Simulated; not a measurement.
Consider a crystal of Cu₂O in space group Immm (No. 71), with Cu on 4j; O on 2a.

Computed with DFT PBE, scalar-relativistic, plane waves, PAW. Cutoff 420 eV, Γ-centred mesh, Gaussian smearing, no spin polarisation.

The zero of energy is the elements' standard structures at the same level (O₂ as a molecule); no fitted shifts are applied.

Task: Predict the relaxed structure.

Result:

Space group Immm (No. 71). a = 2.786 Å, b = 4.472 Å, c = 5.486 Å, α = 90.00°, β = 90.00°, γ = 90.00°
```csv
atom,site,symmetry,x,y,z
Cu,4j,mm2,0.0000,0.5000,0.7739
O,2a,mmm,0.0000,0.0000,0.0000
```

Cu is surrounded by 2 O at 2.05 Å, 1 Cu at 2.48 Å, 2 O at 2.56 Å and 6 Cu at 2.65–2.79 Å; O is surrounded by 4 Cu at 2.05 Å. Another local minimum with the same sites may exist.

Task: And its energy and gap?

Result: The formation energy is +0.08 eV/atom and the gap on the 20×20×20 mesh of the 3-atom cell is 0 eV (a metal). It can't be a ground state, since the elements alone are lower.

The last run used Gaussian smearing of 0.10 eV. No Hubbard U is applied to the 3d shell of Cu. Symmetry constrained the relaxation, so the result can be a saddle point. Another cell of Cu2O relaxed alike, in Pn-3m (a cell as deposited in COD), lies 0.47 eV/atom lower, so this cell isn't the stable form at this level.

Wall times, where recorded: PBE single point (3 atoms), 11 s; PBE cell relaxation (3 runs, 3 to 6 atoms), 59 s to 5.8 min each. They ran on one thread of Arm Neoverse V2. Launch command: `dft run input.yaml --threads 1 --pin off --max-ram 2560MiB --backend cpu --events-out ev --progress --plain --runs-dir out`. This isn't a like-for-like benchmark. The hosts were shared, so the times are rough. The program was a development build.
